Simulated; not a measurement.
# ZrPt: the change of pressure with volume scale

All results are calculated. Periodic Kohn-Sham DFT of a crystal at fixed atoms, scaled to volume_scale times the given cell; pressure positive in compression, energy less spherical unpolarised free atoms, largest_vzz the field gradient of largest size among the nuclei.

The cell before it is scaled or strained (space group Pm-3m, No. 221):
```
cell vectors (Å)
   3.3601     0.0000     0.0000
   0.0000     3.3601     0.0000
   0.0000     0.0000     3.3601
atoms (fractions of the cell vectors)
Zr  0.50000  0.50000  0.50000
Pt  0.00000  0.00000  0.00000
```

Settings of every row: method frozen-core PAW; functional PBE; relativity scalar; k mesh 10x10x10; filling fermi-dirac; smearing width 0.05 eV; wave cutoff 420 eV; paw set soft_2.

Atom start moment: 0 on all atoms.

Limits: no spin-orbit coupling on heavy atoms; the cell comes from a prototype or a list of computed structures and needn't be the stable phase.

```
row  volume scale  V (Å³/atom)  pressure (GPa)
  1          0.96       18.209           6.504
  2          0.98       18.589               ?
  3             1       18.968          -0.809
  4          1.02       19.348          -3.913
  5          1.04       19.727          -6.696
```

Question: what pressure should row 2 give?

Worked fit of pressure. Take u = (V_r/V)^(2/3) − 1 with V_r = 19.158 Å³ an atom, which is twice the finite (Eulerian) strain; such expansions in the strain, on which the Birch-Murnaghan equation of state is built, carry the rest volume and the bulk modulus. The shown rows have u = 0.03445, 0.00667, -0.00656, -0.01932. Least squares give pressure = −2.4043 + 235.166 × u + 679.39 × u² GPa; a straight line predicts inner rows, each left out in turn, worse (root mean square 0.3 against 0.0097 GPa). The rows lie off it by 0.001, -0.003, 0.005, -0.002 (root mean square 0.0031 GPa). The pressure vanishes at u = 0.0099, or V = 18.88 Å³ an atom, and there the bulk modulus at fixed shape and fractions is B = −V dP/dV = (2/3)(1 + u) dP/du = 167 GPa. The withheld row has u = 0.0203, so the fit gives −2.4043 + 235.166 × (0.0203) + 679.39 × (0.0203)² = 2.650 GPa.

The calculation gave 2.65 GPa. The fit meets it to the printed digit.

Timing: 5 timed runs behind this (inputs of 2 atoms) needed 4 to 13 s of wall time each (median 4.1 s), on one thread of Arm Neoverse V2. Launch command: `dft run input.yaml --threads 1 --pin off --max-ram 2048MiB --backend cpu --events-out ev --progress --plain --runs-dir out`. The hosts were shared, and the program was a development build.
